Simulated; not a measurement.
## Symmetry broken, then relaxed in LiMg

All numbers below come from DFT PBE, scalar-relativistic, plane waves, PAW. The runs took a 420 eV cutoff, a Γ-centred 10×10×10 mesh and Gaussian smearing (0.15 eV). No spin polarisation. Energies are free energies at this smearing, counted from the undisturbed cell; pressure is positive in compression.

The starting cell (relaxed at this level; it needn't be the usual structure):

```yaml
crystal:
  lattice:
    - [3.43128, 0.00000, 0.00000]
    - [0.00000, 3.43128, 0.00000]
    - [0.00000, 0.00000, 3.43128]
  atoms:
    - { symbol: Li, position: [0.00000, 0.00000, 0.00000] }
    - { symbol: Mg, position: [0.50000, 0.50000, 0.50000] }
```

The atoms are displaced (Å, in the unstrained cell):

```tsv
atom	ux	uy	uz
Li1	0.175	-0.574	0.012
Mg2	-0.175	0.574	-0.012
```

Cell and atoms are then relaxed.

Question: Does the relaxation return to the undisturbed structure?

Answer: Yes (up to a choice of domain or origin): same space group and volume, and an energy 0.0 meV/atom from it. The disturbance itself cost 634.3 meV/atom. The final space group reads Pm-3m (tolerance 0.05 Å) and the volume changes by -0.20 %.

Final structure:

```xyz
2
Lattice="3.4291 0.0003 -0.0001 0.0003 3.4287 0.0000 -0.0001 0.0000 3.4291" Properties=species:S:1:pos:R:3 pbc="T T T"
Li    0.0003    3.4287    0.0001
Mg    1.7146    1.7145    1.7145
```

The relaxation, step by step (energy from the first step; small jumps at an unchanged geometry come where the plane waves are selected anew for the new cell):

```tsv
step	ΔE (meV/atom)	largest force component (eV/Å)	pressure (GPa)
1	0.0	1.644	7.37
2	-344.4	1.145	3.77
3	-542.2	0.706	1.50
4	-629.9	0.150	0.62
5	-634.2	0.002	0.22
6	-634.3	0.000	0.02
7	-634.3	0.000	0.02
```

Frames along the relaxation (Å, eV/Å):

```xyz
2
Lattice="3.431 0.000 0.000 0.000 3.431 0.000 0.000 0.000 3.431" Properties=species:S:1:pos:R:3:forces:R:3 pbc="T T T" step=1
Li    0.175   -0.574    0.012   -1.644    1.303   -0.147
Mg    1.541    2.289    1.703    1.644   -1.303    0.147
2
Lattice="3.482 0.027 -0.008 0.027 3.267 0.003 -0.008 0.003 3.511" Properties=species:S:1:pos:R:3:forces:R:3 pbc="T T T" step=2
Li    0.114   -0.373    0.010   -0.825    1.145   -0.095
Mg    1.636    2.021    1.743    0.825   -1.145    0.095
2
Lattice="3.494 0.023 -0.009 0.023 3.239 0.003 -0.009 0.003 3.526" Properties=species:S:1:pos:R:3:forces:R:3 pbc="T T T" step=3
Li    0.077   -0.190    0.008   -0.406    0.706   -0.053
Mg    1.677    1.822    1.752    0.406   -0.706    0.053
2
Lattice="3.402 0.018 -0.004 0.018 3.411 0.003 -0.004 0.003 3.404" Properties=species:S:1:pos:R:3:forces:R:3 pbc="T T T" step=4
Li    0.020   -0.035    0.003   -0.088    0.150   -0.015
Mg    1.688    1.750    1.698    0.088   -0.150    0.015
2
Lattice="3.421 0.003 -0.001 0.003 3.420 0.000 -0.001 0.000 3.420" Properties=species:S:1:pos:R:3:forces:R:3 pbc="T T T" step=5
Li    0.000   -0.001    0.000   -0.001    0.002    0.000
Mg    1.711    1.712    1.710    0.001   -0.002    0.000
2
Lattice="3.429 0.000 0.000 0.000 3.429 0.000 0.000 0.000 3.429" Properties=species:S:1:pos:R:3:forces:R:3 pbc="T T T" step=6
Li    0.000    0.000    0.000    0.000    0.000    0.000
Mg    1.715    1.715    1.714    0.000    0.000    0.000
2
Lattice="3.429 0.000 0.000 0.000 3.429 0.000 0.000 0.000 3.429" Properties=species:S:1:pos:R:3:forces:R:3 pbc="T T T" step=7
Li    0.000    0.000    0.000    0.000    0.000    0.000
Mg    1.715    1.715    1.714    0.000    0.000    0.000
```

Cost: 3 runs of about 6 core-minutes in all, on Intel Xeon Processor @ 2.50GHz (Skylake/Cascade Lake) (shared hosts).